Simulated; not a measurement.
## SiO2: relaxation of cell and atoms with PBE+D4

The system is SiO2.

```
Si O
1.0
     4.91656    0.00000    0.00000
    -2.45828    4.25786    0.00000
     0.00000    0.00000    5.43163
Si O
3 6
Direct
  0.46880 0.00000 0.66667
  0.53120 0.53120 0.00000
  0.00000 0.46880 0.33333
  0.73144 0.14454 0.45218
  0.85546 0.58690 0.11885
  0.41310 0.26856 0.78551
  0.26856 0.41310 0.21449
  0.58690 0.85546 0.88115
  0.14454 0.73144 0.54782
```

The cell comes from a database or a generator and needn't be the stable form of this composition.

| Quantity | Value |
| --- | --- |
| Program | unnamed code |
| Task | relaxation of cell and atoms |
| Functional | PBE |
| Dispersion | D4 |
| Potentials or basis | built-in PAW |
| Cutoff | 420 eV (not typed: the program's choice for these potentials) |
| k mesh | 6 × 6 × 5 |
| Occupations | fermi-dirac, width 0.05 eV |
| Spin | no spin polarisation |

| Quantity | Value |
| --- | --- |
| Relaxed volume | 12.60 Å³/atom |
| Relaxed cell | a = 4.915 Å, b = 4.915 Å, c = 5.422 Å, α = 90.00°, β = 90.00°, γ = 120.00° |
| Space group after relaxing (to 0.05 Å) | P3_221 (No. 154) |
| Energy gained by relaxing | 3.5 meV/atom |
| Ionic steps | 6 |
| Pressure after relaxing | 0.0 GPa |
| Largest force after relaxing | 0.007 eV/Å |
| Band gap on the k mesh | 5.84 eV, indirect (least direct gap 6.11 eV) |

Forces on the atoms (eV/Å):
```
Si   0.006  0.000  0.000
Si  -0.003 -0.005  0.000
Si  -0.003  0.005  0.000
O   -0.003 -0.004  0.005
O    0.005  0.000  0.005
O   -0.002  0.004  0.005
O    0.005  0.000 -0.005
O   -0.003  0.004 -0.005
O   -0.002 -0.004 -0.005
```

The path:
```
step  energy change (eV)  largest force (eV/Å)  volume (Å³)
   1              0.0000                0.2902       113.71
   2             -0.0132                0.1921       114.56
   3             -0.0186                0.0584       115.50
   4             -0.0303                0.0175       113.81
   5             -0.0319                0.0070       113.44
   6             -0.0311                0.0069       113.44
```

Final structure:
```cif
data_structure
_symmetry_space_group_name_H-M 'P 1'
_symmetry_Int_Tables_number 1
_cell_length_a 4.9154
_cell_length_b 4.9154
_cell_length_c 5.4216
_cell_angle_alpha 90.000
_cell_angle_beta 90.000
_cell_angle_gamma 120.000
_cell_volume 113.44
loop_
_atom_site_label
_atom_site_type_symbol
_atom_site_fract_x
_atom_site_fract_y
_atom_site_fract_z
_atom_site_occupancy
Si1 Si 0.46589 0.00000 0.66667 1
Si2 Si 0.53411 0.53411 0.00000 1
Si3 Si 0.00000 0.46589 0.33333 1
O1 O 0.72596 0.13615 0.44649 1
O2 O 0.86385 0.58981 0.11316 1
O3 O 0.41019 0.27404 0.77983 1
O4 O 0.27404 0.41019 0.22017 1
O5 O 0.58981 0.86385 0.88684 1
O6 O 0.13615 0.72596 0.55351 1
```

Levels at points of the mesh, in eV from the valence-band top:
```csv
k point,band 20,band 21,band 22,band 23,band 24,band 25,band 26,band 27,band 28,band 29
"(0.00, 0.00, 0.00)",-1.02,-1.02,-0.81,-0.28,-0.28,5.84,9.20,9.20,9.77,9.77
"(0.00, -0.50, 0.00)",-1.06,-0.97,-0.70,-0.27,-0.05,8.10,8.86,9.48,9.54,10.57
```

Run time: 41 s on 4 threads of AMD EPYC (Zen 3), on a shared host, peak memory 0.47 GiB.

Caveat: odd divisions of the mesh miss points on the zone boundary, where band edges often lie, so the gap on the mesh can be too wide; the plane-wave basis is chosen anew once the cell has moved, so the energies of steps on either side of that aren't comparable; the pressure holds a Pulay correction of +0.6 GPa for the finite cutoff. A k mesh can miss the band edges.
